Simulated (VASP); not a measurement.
# EuS: single point with PBE

**The experiment to reproduce.**

From “Crystal-field mediated electronic transitions of EuS up to 35 GPa”, 2022, pmc:8786971, for a powder of EuS at 300 K: band gap 1.72 eV (optical).

The system is EuS.

```xyz
2
Lattice="0.0000 2.9785 2.9785 2.9785 0.0000 2.9785 2.9785 2.9785 0.0000" Properties=species:S:1:pos:R:3 pbc="T T T"
Eu    0.0000    0.0000    0.0000
S     2.9785    2.9785    2.9785
```

- Program: VASP 6.6.1
- Task: single point
- Functional: PBE
- Potentials or basis: VASP PAW PBE potentials, release 64 (Eu, S)
- Cutoff: 520 eV
- k mesh: 8 × 8 × 8
- Occupations: gaussian, width 0.03 eV
- Spin: collinear spin, ferromagnetic start
- Starting moments: [7.0, 0.0] μB
- Further INCAR settings: ALGO = Normal; EDIFF = 1e-06; NBANDS = 22

- Pressure: -2.8 GPa
- Band gap on the k mesh: none (metal or under the smearing width)
- Net moment: 6.99 μB per cell
- Site moments: Eu +6.59; S -0.07 μB
- Valence electrons inside the program's atomic spheres: Eu 14.75; S 3.75

Levels at points of the mesh, in eV from the Fermi level:
Spin up:
```tsv
k point	band 11	band 12	band 13	band 14	band 15	band 16	band 17	band 18	band 19	band 20
(0.00, 0.00, 0.00)	-0.21	-0.21	0.10	0.10	0.10	0.82	1.09	1.09	1.09	1.96
(0.50, 0.00, 0.00)	-0.34	-0.25	-0.25	-0.22	-0.21	2.96	3.23	3.66	3.66	6.56
(0.50, 0.50, 0.00)	-0.28	-0.27	-0.27	-0.23	-0.04	-0.04	3.10	3.24	4.53	4.69
```
Spin down:
```csv
k point,band 6,band 7,band 8,band 9,band 10,band 11
"(0.00, 0.00, 0.00)",-2.60,-2.60,-2.60,1.45,1.87,1.87
"(0.50, 0.00, 0.00)",-5.11,-3.73,-3.73,2.89,4.06,4.13
"(0.50, 0.50, 0.00)",-3.73,-2.95,-2.95,-0.12,3.95,3.97
```

It took 45 s on 1 thread of Intel(R) Xeon(R) Platinum 8559C (Emerald Rapids), on a shared host, peak memory 0.24 GiB.

Measured gap of EuS: 1.72 eV (optical; 300 K; powder; “Crystal-field mediated electronic transitions of EuS up to 35 GPa”, 2022, pmc:8786971). This calculation gives 0.00 eV (-1.72 eV). So large a miss can be the level of theory's own, or it may mean another phase, state or a wrong row. Spin-orbit coupling on Eu is left out. The value is that of PBE on a finite k mesh, which can miss the band edges, without temperature or zero-point motion. Semilocal functionals fall short of measured gaps as a rule. The run's magnetic order (collinear spin, ferromagnetic start) needn't be the measured crystal's.

Caveat: spin-orbit coupling is left out, which moves the levels of the heavy elements; a cell with one magnetic atom can't hold antiferromagnetic order, which such compounds often take; without U or exact exchange the f levels are misplaced, which can close gaps and shift moments and volumes. The state reached can hang on the start; a lower one may exist.
